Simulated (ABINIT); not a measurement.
Runs of ABINIT 10.8.3 (patched build) on ScS. It takes space group Fm-3m (No. 225, cubic). Conventional cell: a = 5.166 Å, b = 5.166 Å, c = 5.166 Å, α = 90.00°, β = 90.00°, γ = 90.00°. Sc (site symmetry m-3m) is surrounded by 6 S at 2.58 Å. Around S (site symmetry m-3m) lie 6 Sc at 2.58 Å. 

```csv
task,level,potentials or basis,k mesh,cutoff (eV),dispersion computed by,fine-grid cutoff,gap on the mesh (eV),pressure (GPa),V0 of scaled cells (Å³/atom),B0 (GPa)
equation of state,PBE+D4,JTH PAW PBE v2.0,9 × 9 × 9,544,dftd4 4.3.1,1088.46 eV,-,-,17.14,108
equation of state,BP86,JTH PAW PBE v2.0,9 × 9 × 9,544,-,1088.46 eV,-,-,17.86,99
equation of state,BP86+D3(BJ),JTH PAW PBE v2.0,9 × 9 × 9,544,-,1088.46 eV,-,-,(a),120
band structure,revPBE,JTH PAW PBE v2.0,9 × 9 × 9,544,-,1088.46 eV,none,5.1,-,-
band structure,SCAN,JTH PAW PBE v2.0,9 × 9 × 9,653,-,1251.72 eV,none,2.6,-,-
single point,PBEsol,JTH PAW PBE v2.0,12 × 12 × 12,544,-,1088.46 eV,none,(b),-,-
equation of state,revPBE,JTH PAW PBE v2.0,9 × 9 × 9,544,-,1088.46 eV,-,-,18.11,95
band structure,SOGGA,JTH PAW PBE v2.0,9 × 9 × 9,544,-,1088.46 eV,none,-2.3,-,-
```

Alike in all rows: no spin polarisation; cell as given; smearing fermi-dirac 0.05 eV.

**Question.** Fill in the values left out.

**Answer.** (a) 16.32; (b) -1.1.

Caveats: the PAW data sets were made with another functional, which shifts forces and pressure a little (some runs); pressures at fixed basis lie under the slope of the energies (some runs).

A gap of «none» marks a metal or a gap under the smearing width.

Cost: 8 timed runs behind this (inputs of 2 atoms) needed 52 s to 5.3 min of wall time each (median 1.9 min), on one thread of Arm Neoverse V1. For example: PBEsol single point, 52 s; revPBE band structure, 67 s; revPBE equation of state, 1.9 min; BP86 equation of state, 2 min; PBE+D4 equation of state, 2.8 min; SCAN band structure, 5.3 min. Launch command of the longest: `abinit run.abi > log 2>&1`. Each time covers all that its run computed. The hosts were shared, so the times are rough.
